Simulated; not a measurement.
Input and command of a plane-wave DFT calculation:

```yaml
crystal:
  lattice:
    - [-2.9789328077, 5.6153778115, -2.9807123239]
    - [-5.9578656155, 0.0, 0.0]
    - [-2.9789328077, 5.47472168, 8.6771542314]
  atoms:
    - { symbol: Be, position: [0.8722297739, 0.9899098795, 0.8056504672] }
    - { symbol: Be, position: [0.3739994341, 0.9963555934, 0.2909893792] }
    - { symbol: Be, position: [0.6248842642, 0.9995784503, 0.0336588352] }
    - { symbol: Be, position: [0.123114604, 0.9931327364, 0.5483199232] }
    - { symbol: I, position: [0.1763940993, 0.6461489541, 0.7383784339] }
    - { symbol: I, position: [0.6781637595, 0.652594668, 0.2237173458] }
    - { symbol: I, position: [0.3207199388, 0.3433393756, 0.1009308685] }
    - { symbol: I, position: [0.8189502786, 0.3368936617, 0.6155919566] }
    - { symbol: I, position: [0.5680654484, 0.8830412462, 0.8729225006] }
    - { symbol: I, position: [0.0698351087, 0.8894869601, 0.3582614125] }
    - { symbol: I, position: [0.9255092692, 0.0935556558, 0.9957089779] }
    - { symbol: I, position: [0.4272789294, 0.1000013697, 0.4810478898] }
basis:
  ecutwfc: 420
kpoints:
  mp_grid: { grid: [4, 4, 2] }
hamiltonian:
  xc: pbe
  dispersion: d3bj
scf:
  occupations: { method: gaussian, width: 0.05 }
output:
  forces: true
  stress: true
  eigenvalues: true
```

```bash
dft run input.yaml --threads 2 --pin off --max-ram 5120MiB --backend cpu --events-out ev --progress --plain --runs-dir out
```

Processor: Intel(R) Xeon(R) CPU @ 2.60GHz (Ice Lake), 2 threads, on a host shared with other jobs.

Problem. How long does it run, and how much memory does it take?

Solution. About 16 s on 2 threads of Intel(R) Xeon(R) CPU @ 2.60GHz (Ice Lake) (shared host), peak memory 0.99 GiB. It solves 87 bands at 20 k points (the mesh reduced by the symmetry that the task leaves, which can be less than the crystal's) with about 7557 plane waves, in 6 SCF iterations.
